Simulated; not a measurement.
MnIr:

```
CELL_PARAMETERS angstrom
1.32460 0.76476 4.23986
-1.32460 0.76476 4.23986
0.00000 -1.52951 4.23986
ATOMIC_POSITIONS crystal
Ir 0.00000 0.00000 0.00000
Mn 0.50000 0.50000 0.50000
```

The cell comes from a database or a generator and needn't be the stable form of this composition.

Program: an electronic-structure code. Alike in all runs: task density of states; potentials or basis all-electron LAPW, scalar-relativistic; spin collinear, ferromagnetic start; cell as given; k mesh 12 × 12 × 12; cutoff (eV) 300; smearing fermi-dirac 0.05 eV; basis error allowed 0.001 eV/atom.

**Question.** Order these runs on this cell by their pressure, lowest first.
A. level PBEsol+U; U Ir d U = 6 eV, Mn d U = 6 eV
B. level PBEsol
C. level PBEsol+U; U Ir d U = 4 eV, Mn d U = 4 eV
D. level PBEsol+U; U Ir d U = 2 eV, Mn d U = 2 eV

**Answer.** B (-7.7 GPa), D (23.6 GPa), C (39.2 GPa), A (48.1 GPa).

Caveats: the magnetic state may not be the lowest (some runs); U is the effective U less J, on atomic orbitals that reach past the spheres (some runs); the U is typed as a test and isn't derived for this compound (some runs); the pressure on the cell as given is tens of GPa (some runs); the moment fell far below its start of 4 μB, so a state of higher moment may lie lower in energy (some runs).

Cost: 4 timed runs behind this (inputs of 2 atoms) took 1.9 to 15 min of wall time each, on 2 threads of Arm Neoverse V1. Launch command: `dft run input.yaml --threads 2 --pin off --max-ram 6144MiB --backend cpu --events-out ev --progress --plain --runs-dir out`. The hosts were shared, and the program was a development build.
